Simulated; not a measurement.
# InP: the effect of functional

Crystal: InP.

```
In P
1.0
     0.00000    2.80527    2.80527
     2.80527    0.00000    2.80527
     2.80527    2.80527    0.00000
In P
1 1
Direct
  0.00000 0.00000 0.00000
  0.50000 0.50000 0.50000
```

Measurements of this composition are mostly on another form, of space group No. 216.

The cell isn't the ideal one: volume scaled by 1.04.

Alike in all runs:

```yaml
Program: an electronic-structure code
Task: single point
Potentials_or_basis: all-electron LAPW, scalar-relativistic
Basis_error_allowed: 0.001 eV/atom
k_mesh: 8 × 8 × 8
Occupations: fermi-dirac, width 0.05 eV
Spin: no spin polarisation
```

Q: One run gave: pressure -5.7 GPa. Which functional did it use?
A. LDA
B. r2SCAN
C. PBEsol

A: C.

```csv
functional,cutoff,pressure (GPa)
LDA,190 eV (chosen from the basis error),-7.3
PBEsol,189 eV (chosen from the basis error),-5.7
r2SCAN,189 eV (chosen from the basis error),-4.7
```

Wall times with 2 atoms in the input: LDA single point, 8.2 s; PBEsol single point, 10 s; r2SCAN single point, 13 s. They ran on one thread of AMD EPYC 7R43 (Zen 3). This isn't a like-for-like benchmark. The hosts were shared with other jobs. The program was a development build.
